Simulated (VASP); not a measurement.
# TiGa (P4/mmm) in VASP: notebook

One crystal, TiGa, is run at these levels: PBEsol; tasks: single point.

Program: VASP 6.6.1. These are calculated values, not measurements. Logs are shortened: lines on timing, memory, paths and dates and some standing lists are left out, and cuts for length are marked.

### 1 Starting point

It takes space group P4/mmm (No. 123, tetragonal). Conventional cell: a = 2.796 Å, b = 2.796 Å, c = 3.953 Å, α = 90.00°, β = 90.00°, γ = 90.00°. Ti (site symmetry 4/mmm) is surrounded by 8 Ga at 2.80 Å and 4 Ti at 2.80 Å. Around Ga (site symmetry 4/mmm) lie 8 Ti at 2.80 Å and 4 Ga at 2.80 Å.

The cell comes from a database or a generator and needn't be the stable form of this composition.

### 2 Single point, PBEsol

Input file INCAR:

```
SYSTEM = TiGa
PREC     = Accurate       ! precision mode
ENCUT    = 520            ! plane-wave cutoff, eV
EDIFF    = 1E-6           ! SCF threshold, eV
ISMEAR   = 0              ! smearing method
SIGMA    = 0.05           ! smearing width, eV
LREAL    = .False.        ! projectors in reciprocal space
LASPH    = .True.         ! aspherical terms in the spheres
NELM     = 100            ! most SCF steps
ALGO     = Normal         ! electronic algorithm
ISIF     = 2              ! what is computed and relaxed
LWAVE    = .False.        ! write WAVECAR
LCHARG   = .True.         ! write CHGCAR
GGA      = PS             ! functional
LELF     = .True.         ! ELF
LVHAR    = .True.       
NBANDS   = 20             ! bands
```

Input file KPOINTS:

```
Automatic mesh
0
Gamma
  3 3 2
  0 0 0
```

Input file POSCAR:

```
TiGa
1.0
    2.7959610000      0.0000000000      0.0000000000
    0.0000000000      2.7959610000      0.0000000000
    0.0000000000      0.0000000000      3.9528880000
Ti Ga
1 1
Direct
    0.5000000000      0.5000000000      0.5000000000
    0.0000000000      0.0000000000      0.0000000000
```

Potentials or basis: VASP PAW PBE potentials, release 64 (Ti_sv, Ga_d).

The run is started by

```console
$ cat potpaw_PBE.64/Ti_sv/POTCAR potpaw_PBE.64/Ga_d/POTCAR > POTCAR
$ mpirun -np 1 vasp_std > vasp.out
```

OUTCAR:

```text
SYSTEM = TiGa
   PREC = Accurate
   ENCUT = 520
   EDIFF = 1E-6
   ISMEAR = 0
   LREAL = .False.
   LASPH = .True.
   NELM = 100
   ISIF = 2
   GGA = PS

 ion  position               nearest neighbor table
   1  0.500  0.500  0.500-   2 2.80   2 2.80   2 2.80   2 2.80   2 2.80   2 2.80   2 2.80   2 2.80

   2  0.000  0.000  0.000-   1 2.80   1 2.80   1 2.80   1 2.80   1 2.80   1 2.80   1 2.80   1 2.80

  LATTYP: Found a simple tetragonal cell.
 ALAT       =     2.7959610000
 C/A-ratio  =     1.4137850993

  Lattice vectors:

 A1 = (   2.7959610000,   0.0000000000,   0.0000000000)
 A2 = (   0.0000000000,   2.7959610000,   0.0000000000)
 A3 = (   0.0000000000,   0.0000000000,   3.9528880000)

Analysis of symmetry for initial positions (statically):
=====================================================================
 Subroutine PRICEL returns:
 Original cell was already a primitive cell.

 Routine SETGRP: Setting up the symmetry group for a
 simple tetragonal supercell.

 Subroutine GETGRP returns: Found 16 space group operations
 (whereof 16 operations were pure point group operations)
 out of a pool of 16 trial point group operations.

The static configuration has the point symmetry D_4h.

Analysis of symmetry for dynamics (positions and initial velocities):
=====================================================================
 Subroutine PRICEL returns:
 Original cell was already a primitive cell.

 Routine SETGRP: Setting up the symmetry group for a
 simple tetragonal supercell.

 Subroutine GETGRP returns: Found 16 space group operations
 (whereof 16 operations were pure point group operations)
 out of a pool of 16 trial point group operations.

The dynamic configuration has the point symmetry D_4h.

 Subroutine INISYM returns: Found 16 space group operations
 (whereof 16 operations are pure point group operations),
 and found     1 'primitive' translations

----------------------------------------------------------------------------------------

                                     Primitive cell

  volume of cell :      30.9013

  direct lattice vectors                    reciprocal lattice vectors
     2.795961000  0.000000000  0.000000000     0.357658780  0.000000000  0.000000000
     0.000000000  2.795961000  0.000000000     0.000000000  0.357658780  0.000000000
     0.000000000  0.000000000  3.952888000     0.000000000  0.000000000  0.252979594

[... 60 lines left out ...]
   LSORBIT =      F    spin-orbit coupling
   LASPH  =      T    aspherical Exc in radial PAW
   ENCUT  =  520.0 eV  38.22 Ry    6.18 a.u.   5.20  5.20  7.35*2*pi/ulx,y,z
   NELM   =    100;   NELMIN=  2; NELMDL= -5     # of ELM steps
   EDIFF  = 0.1E-05   stopping-criterion for ELM
   LREAL  =      F    real-space projection
   EDIFFG = 0.1E-04   stopping-criterion for IOM
   NSW    =      0    number of steps for IOM
   IBRION =     -1    ionic relax: 0-MD 1-quasi-New 2-CG
   NFREE  =      0    steps in history (QN), initial steepest desc. (CG)
   ISIF   =      2    stress and relaxation
   ISYM   =      2    0-nonsym 1-usesym 2-fastsym
   POTIM  = 0.5000    time-step for ionic-motion
   TEBEG  =    0.0;   TEEND  =   0.0 temperature during run
   PSTRESS=    0.0 pullay stress
   NELECT =      25.0000    total number of electrons
   NUPDOWN=      -1.0000    fix difference up-down
   EMIN   =  10.00;   EMAX   =-10.00  energy-range for DOS
   EFERMI =   0.00;   METHOD = LEGACY
   ISMEAR =     0;   SIGMA  =   0.05  broadening in eV -4-tet -1-fermi 0-gaus
   EFERMI_NEDOS =   21; number of points for ismear=-14 and -15
   IALGO  =     38    algorithm
   IMIX   =      4    mixing-type and parameters
     AMIX     =   0.40;   BMIX     =  1.00
     AMIX_MAG =   1.60;   BMIX_MAG =  1.00
  volume/ion in A,a.u.               =      15.45       104.27
  Fermi-wavevector in a.u.,A,eV,Ry     =   1.525443  2.882669 31.660427  2.326976
  Thomas-Fermi vector in A             =   2.633612
   LORBIT       =      0    0 simple, 1 ext, 2 COOP (PROOUT), +10 PAW based schemes
   GGA     = PS    functional components
   LHFCALC =     F    Hartree Fock is set to
   AEXX    =    0.0000 exact exchange contribution
   IVDW    =     0    specifies the selected vdW correction
   LEPSILON=     F    determine dielectric tensor
   LRPA    =     F    only Hartree local field effects (RPA)
 non-spin polarized calculation
 Gauss-broadening in eV      SIGMA  =   0.05
  energy-cutoff  :      520.00
  volume of cell :       30.90
 maximum number of plane-waves:       855
 NGX is ok and might be reduce to    24
   NGX = 11   NGY = 11   NGZ = 15

 number of electron      24.9999978 magnetization

 Free energy of the ion-electron system (eV)
  ---------------------------------------------------
  ext. energy  EPLUGINS =         0.00000000
  ---------------------------------------------------
  free energy    TOTEN  =       -12.63935433 eV

  energy without entropy =      -12.62668062  energy(sigma->0) =      -12.63301748

 E-fermi :   7.9466     XC(G=0): -12.2059

 val. band max:        7.9442417448   @ k =   0.3333   0.3333   0.0000
 cond. band min:       7.9485216769   @ k =   0.3333   0.0000   0.5000
 fundamental gap:      0.0042799320
 Fermi energy:         7.9465619543

 k-point     1 :       0.0000    0.0000    0.0000
  band No.  band energies     occupation
      1     -48.2739      2.00000
      2     -24.6968      2.00000
      3     -24.3470      2.00000
      4     -24.3470      2.00000
      5      -6.4256      2.00000
      6      -6.2392      2.00000
[... 127 lines left out ...]
     19      16.5565      0.00000
     20      17.9736      0.00000

------------------------ aborting loop because EDIFF is reached ----------------------------------------

  FORCE on cell =-STRESS in cart. coord.  units (eV):
  Direction    XX          YY          ZZ          XY          YZ          ZX
  --------------------------------------------------------------------------------------
  -------------------------------------------------------------------------------------
  Total       -0.9388660     -0.9388660     -0.5124565      0.0000000      0.0000000     -0.0000000
  in kB      -48.6785298    -48.6785298    -26.5699564      0.0000000      0.0000000     -0.0000000
  external PRESSURE =     -41.3090053 kB  Pullay stress =       0.0000000 kB

 VOLUME and BASIS-vectors are now :
 -----------------------------------------------------------------------------
  energy-cutoff  :      520.00
  volume of cell :       30.90
      direct lattice vectors                 reciprocal lattice vectors
     2.795961000  0.000000000  0.000000000     0.357658780  0.000000000  0.000000000
     0.000000000  2.795961000  0.000000000     0.000000000  0.357658780  0.000000000
     0.000000000  0.000000000  3.952888000     0.000000000  0.000000000  0.252979594

 POSITION                                       TOTAL-FORCE (eV/Angst)
 -----------------------------------------------------------------------------------
      1.39798      1.39798      1.97644         0.000000      0.000000      0.000000
      0.00000      0.00000      0.00000         0.000000      0.000000      0.000000
 -----------------------------------------------------------------------------------
    total drift:                                0.000000      0.000000     -0.000000

  FREE ENERGIE OF THE ION-ELECTRON SYSTEM (eV)
  ---------------------------------------------------
  free  energy   TOTEN  =       -12.6393543305 eV

  energy  without entropy=      -12.6266806225  energy(sigma->0) =      -12.63301748
```

OSZICAR:

```text
N       E                     dE             d eps       ncg     rms          rms(c)
DAV:   1     0.172228475266E+03    0.17223E+03   -0.12729E+04   268   0.206E+03
DAV:   2     0.569634314978E+01   -0.16653E+03   -0.16250E+03   244   0.412E+02
DAV:   3    -0.130532751722E+02   -0.18750E+02   -0.18542E+02   384   0.108E+02
DAV:   4    -0.143723516639E+02   -0.13191E+01   -0.13012E+01   300   0.204E+01
DAV:   5    -0.143996083316E+02   -0.27257E-01   -0.27255E-01   312   0.312E+00    0.104E+01
DAV:   6    -0.129206226086E+02    0.14790E+01   -0.63209E+00   244   0.236E+01    0.328E+00
DAV:   7    -0.126780408348E+02    0.24258E+00   -0.93073E-01   272   0.108E+01    0.209E+00
DAV:   8    -0.126822502666E+02   -0.42094E-02   -0.22565E-01   280   0.404E+00    0.163E+00
DAV:   9    -0.126453471450E+02    0.36903E-01   -0.10901E-01   312   0.287E+00    0.560E-01
DAV:  10    -0.126411622914E+02    0.41849E-02   -0.49745E-03   288   0.777E-01    0.332E-01
DAV:  11    -0.126394041151E+02    0.17582E-02   -0.29582E-03   332   0.370E-01    0.666E-02
DAV:  12    -0.126394094107E+02   -0.52956E-05   -0.31312E-04   280   0.145E-01    0.576E-02
DAV:  13    -0.126393580171E+02    0.51394E-04   -0.99840E-05   344   0.754E-02    0.143E-02
DAV:  14    -0.126393542779E+02    0.37391E-05   -0.56787E-06   236   0.198E-02    0.204E-03
DAV:  15    -0.126393543305E+02   -0.52522E-07   -0.25008E-07   168   0.446E-03
   1 F= -.12639354E+02 E0= -.12633017E+02  d E =-.126737E-01
```

stdout:

```text
POSCAR found type information on POSCAR TiGa
 POSCAR found :  2 types and       2 ions
 scaLAPACK will be used
 -----------------------------------------------------------------------------
|                                                                             |
|                                                                             |
|     You enforced a specific xc type in the INCAR file but a different       |
|     I HOPE YOU KNOW WHAT YOU ARE DOING!                                     |
|                                                                             |
 -----------------------------------------------------------------------------

 LDA part: xc-table for (Slater+PW92), standard interpolation
 POSCAR, INCAR and KPOINTS ok, starting setup
 FFT: planning ... GRIDC
 FFT: planning ... GRID_SOFT
 FFT: planning ... GRID
 WAVECAR not read
 entering main loop
```

Run time: 5.3 s. Hardware: 1 thread of Intel Xeon Platinum 8488C (Sapphire Rapids), shared host; peak memory 0.14 GiB.

What came out:

| Quantity | Value |
| --- | --- |
| Free energy | -12.6394 eV |
| Pressure | -4.1 GPa |
| Band gap on the k mesh | none (metal or under the smearing width) |

Stress tensor (GPa, compression positive):
```
-4.87  0.00  0.00
 0.00 -4.87  0.00
 0.00  0.00 -2.66
```

Caveat: the k mesh is coarse (spacing up to 0.79 Å⁻¹), so the values aren't converged; the PAW data sets were made with another functional, which shifts forces and pressure a little.

### 3 Single point, PBEsol

Input file INCAR:

```
PREC     = Accurate       # precision mode
ENCUT    = 520            # plane-wave cutoff, eV
EDIFF    = 1E-7           # SCF threshold, eV
ISMEAR   = 0              # smearing method
SIGMA    = 0.05           # smearing width, eV
LREAL    = F              # projectors in reciprocal space
LASPH    = T              # aspherical terms in the spheres
NELM     = 100            # most SCF steps
ALGO     = Normal         # electronic algorithm
ISIF     = 2              # what is computed and relaxed
LWAVE    = F              # write WAVECAR
LCHARG   = F              # write CHGCAR
GGA      = PS             # functional
NBANDS   = 20             # bands
```

Input file KPOINTS:

```
regular mesh
0
Gamma
  10 10 7
```

POSCAR is that of step 2.

Potentials or basis: VASP PAW PBE potentials, release 64 (Ti_sv, Ga_d).

The run is started by

```console
$ cat potpaw_PBE.64/Ti_sv/POTCAR potpaw_PBE.64/Ga_d/POTCAR > POTCAR
$ mpirun -np 1 vasp_std > vasp.out
```

It took 25 s on 1 thread of Intel Xeon Platinum 8488C (Sapphire Rapids), shared host; peak memory 0.18 GiB.

Results (log left out):

```yaml
Free_energy: -12.7423 eV
Pressure: -2.7 GPa
Band_gap_on_the_k_mesh: none (metal or under the smearing width)
```

Stress tensor (GPa, compression positive):
```
-2.76  0.00  0.00
 0.00 -2.76  0.00
 0.00  0.00 -2.46
```

Levels at points of the mesh, in eV from the Fermi level:
```
           k point  band 11  band 12  band 13  band 14  band 15  band 16
(0.00, 0.00, 0.00)    -1.70    -0.89    -0.45     2.22     2.22     3.27
(0.50, 0.00, 0.00)    -4.97    -1.97    -0.41     1.58     2.45     4.37
(0.50, 0.50, 0.00)    -0.90    -0.90     0.13     0.13     0.20     3.49
```

Caveat: the PAW data sets were made with another functional, which shifts forces and pressure a little.

### 4 Single point, PBEsol

Input file INCAR:

```
  PREC = Accurate
  ENCUT = 520
  EDIFF = 1E-7
  ISMEAR = 0
  SIGMA = 0.05
  LREAL = F
  LASPH = T
  NELM = 100
  ALGO = Normal
  ISIF = 2
  LWAVE = F
  LCHARG = F
  GGA = PS
  NBANDS = 20
```

Input file KPOINTS:

```
regular mesh
0
Gamma
  8 8 6
```

POSCAR is that of step 3.

The run is started by

```console
$ cat potpaw_PBE.64/Ti_sv/POTCAR potpaw_PBE.64/Ga_d/POTCAR > POTCAR
$ mpirun -np 1 vasp_std > vasp.out
```

Run time: 19 s. Hardware: 1 thread of Intel Xeon Platinum 8488C (Sapphire Rapids), shared host; peak memory 0.17 GiB.

The run converged. Its results:

```yaml
Free_energy: -12.7275 eV
Pressure: -2.6 GPa
Band_gap_on_the_k_mesh: none (metal or under the smearing width)
```

Stress tensor (GPa, compression positive):
```
-2.36  0.00  0.00
 0.00 -2.36  0.00
 0.00  0.00 -3.20
```

Levels at points of the mesh, in eV from the Fermi level:
```csv
k point,band 8,band 9,band 10,band 11,band 12,band 13,band 14,band 15,band 16,band 17
"(0.00, 0.00, 0.00)",-14.34,-14.30,-10.22,-1.63,-0.86,-0.37,2.29,2.29,3.30,6.77
"(0.50, 0.00, 0.00)",-14.32,-14.28,-5.75,-4.88,-1.90,-0.36,1.61,2.52,4.43,6.21
"(0.50, 0.50, 0.00)",-14.31,-14.15,-3.93,-0.81,-0.81,0.20,0.20,0.30,3.56,4.29
"(0.00, 0.00, 0.50)",-14.33,-14.30,-8.78,-5.51,-0.81,0.68,1.69,1.69,3.30,10.69
"(0.50, 0.00, 0.50)",-14.33,-14.26,-6.04,-3.20,-1.36,-0.92,1.75,1.81,2.40,3.56
"(0.50, 0.50, 0.50)",-14.26,-14.15,-2.86,-2.65,-2.65,-0.31,2.20,4.29,4.53,5.15
```

Caveat: the PAW data sets were made with another functional, which shifts forces and pressure a little.

### 5 The runs side by side

```csv
k mesh,mesh quality,gap on the mesh (eV),pressure (GPa)
3 × 3 × 2,coarse,none,-4.1
10 × 10 × 7,not flagged,none,-2.7
8 × 8 × 6,not flagged,none,-2.6
```

Alike in all rows: task single point; level PBEsol; potentials or basis VASP PAW PBE potentials, release 64 (Ti_sv, Ga_d); no spin polarisation; cell as given; cutoff (eV) 520; smearing gaussian 0.05 eV.

Caveats: some runs use coarse meshes; the PAW data sets were made with another functional, which shifts forces and pressure a little.

Absolute energies hang on the potentials; compare differences alone.
